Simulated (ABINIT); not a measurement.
Here is an ABINIT 10.8.3 (patched build) calculation.

The input run.abi:

```
# Pseudopotentials
pp_dirpath "./"
pseudos "In.upf, As.upf"

# Structure
acell 8.1473646477 8.1473646478 13.3958633024
rprim
     1.0000000000     0.0000000000     0.0000000000
    -0.5000000000     0.8660254038     0.0000000000
     0.0000000000     0.0000000000     1.0000000000
ntypat 2
znucl 49 33
natom 4
typat 1 1 2 2
xred
     0.3333333333     0.6666666667     0.0005881400
     0.6666666667     0.3333333333     0.5005881400
     0.3333333333     0.6666666667     0.3749118600
     0.6666666667     0.3333333333     0.8749118600

# Plane-wave basis
ecut 42.0

# k points
kptopt 1
ngkpt 5 5 3
nshiftk 1
shiftk 0.0 0.0 0.0

# Exchange and correlation
ixc 11

# Bands and occupations
nband 34
occopt 3
tsmear 0.05 eV

# SCF cycle
nstep 100
tolvrs 1.0e-10

# Output
iomode 3
prtwf 0
prtden 0
prteig 0
prtebands 0
```

Potentials or basis: PseudoDojo NC SR PBE v0.5 standard.

Launch:

```bash
$ abinit run.abi > log 2>&1
```

Problem. What does it give for the band gap on the k mesh?

Solution. None (metal or under the smearing width).

Problem. What does it give for the pressure?

Solution. 2.1 GPa.

Problem. Estimate the largest force.

Solution. 0.023 eV/Å.

Forces in eV/Å, atoms in the order of the input:
```
In   0.000  0.000  0.023
In   0.000  0.000  0.023
As   0.000  0.000 -0.023
As   0.000  0.000 -0.023
```

Caveat: this crystal is a semiconductor, whose small gap the functional closes, so the metal is an error of the method.

Time and hardware: the PBE single point behind this (4 atoms in its input) took 2.9 min of wall time on one thread of Arm Neoverse V1. The host was shared, so the time is rough.
